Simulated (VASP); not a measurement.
Here is a VASP 6.6.1 calculation.

The input INCAR:

```
SYSTEM = YSi2Ru2
  PREC = Accurate
  ENCUT = 600
  EDIFF = 1E-7
  ISMEAR = -1
  SIGMA = 0.0535
  LREAL = .FALSE.
  LASPH = .TRUE.
  NELM = 80
  ALGO = Fast
  ISIF = 3
  LWAVE = .FALSE.
  LCHARG = .FALSE.
  GGA = PS
  IBRION = 2
  NSW = 60
  EDIFFG = -0.01
  PSTRESS = 200.0
```

KPOINTS

```
regular mesh
0
G
  7 7 7
  0 0 0
```

Contents of POSCAR:

```
YSi2Ru2
1.0
    0.0000000000      4.1258370000      0.0000000000
    4.1258370000      0.0000000000      0.0000000000
    2.0629190000      2.0629190000     -4.7342830000
Y Ru Si
1 2 2
Direct
    0.0000000000      0.0000000000      0.0000000000
    0.7500000000      0.2500000000      0.5000000000
    0.2500000000      0.7500000000      0.5000000000
    0.3750000000      0.3750000000      0.2500000000
    0.6250000000      0.6250000000      0.7500000000
```

Potentials or basis: VASP PAW PBE potentials, release 64 (Y_sv, Ru_pv, Si).

Launch:

```sh
$ cat potpaw_PBE.64/Y_sv/POTCAR potpaw_PBE.64/Ru_pv/POTCAR potpaw_PBE.64/Si/POTCAR > POTCAR
$ mpirun -np 1 vasp_std > vasp.out
```

(1) Estimate the space group after relaxing (to 0.05 Å).

(2) Predict the relaxed cell.

(3) Predict the band gap on the k mesh.

(4) Estimate the relaxed volume.

## Answers

(1) I4/mmm (No. 139).

(2) a = 4.012 Å, b = 4.012 Å, c = 5.390 Å, α = 68.15°, β = 68.15°, γ = 90.00°.

(3) none (metal or under the smearing width).

(4) 14.76 Å³/atom.

Caveat: the cell is relaxed towards a set pressure, so the enthalpy falls and the energy may rise; the PAW data sets were made with another functional, which shifts forces and pressure a little.

Cost: the PBEsol cell relaxation behind this (5 atoms in its input) took 15 min on one MPI rank of Intel Xeon 6975P-C (Granite Rapids). The host was shared, so the time is rough.
